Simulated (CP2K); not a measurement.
**CaS (Oldhamite) under changes of volume**

One of the cells (22.979 Å³/atom); the others are scaled copies at fixed shape and fractional positions:

```xyz
2
Lattice="4.0206 0.0000 0.0000 2.0103 3.4819 0.0000 2.0103 1.1606 3.2828" Properties=species:S:1:pos:R:3 pbc="T T T"
Ca    0.0000    0.0000    0.0000
S     4.0206    2.3213    1.6414
```

| Property | Result |
| --- | --- |
| Program | CP2K 2026.2 |
| Functional | LDA |
| Potentials or basis | GTH_POTENTIALS Ca GTH-PADE-q10, S GTH-PADE-q6; TZVP-MOLOPT-PBE-GTH basis |
| Density cutoff | 6123 eV |
| k mesh | 8 × 8 × 8 |
| Occupations | fermi-dirac, width 0.05 eV |
| Spin | no spin polarisation |

```csv
volume (Å³/atom),energy over the lowest point (meV/atom),pressure (GPa),gap on the mesh (eV)
21.600,0.00,0.2,2.21
22.060,?,?,?
22.519,6.24,-2.3,2.32
22.979,14.51,-3.4,2.37
23.439,25.76,-4.4,2.41
23.898,39.67,-5.3,2.45
24.358,55.97,-6.1,2.49
```

Q: What does the run at 22.060 Å³/atom give?

A: Energy over the lowest point 1.27 meV/atom; pressure -1.1 GPa; gap on the mesh 2.27 eV.

Worked out: A Birch-Murnaghan fit of order 3 (a polynomial in V^(-2/3)) to the other rows has its minimum at 21.68 Å³/atom with B0 = V·E''(V) = 66 GPa and B' = 4.1. It gives 1.28 meV/atom at 22.060 Å³/atom, against the run's 1.27, and -dE/dV = -1.1 GPa, against -1.1. A straight line through the other rows of the gap, of slope 2.31 eV per unit of ln V, gives 2.27 eV, against the run's 2.27.

Energies are extrapolated to zero smearing.

Caveats: the basis of atomic orbitals isn't converged, which shifts pressures, moduli and gaps.

A mesh can miss the band edges.

Time and hardware: 7 timed runs behind this (LDA single point; inputs of 2 atoms) needed 13 to 18 s of wall time each (median 16 s), on one thread of Arm Neoverse V1. Launch command: `OMP_NUM_THREADS=1 cp2k.psmp -i cas_eos.inp -o cas_eos.out`. The hosts were shared with other jobs, which can slow a run.
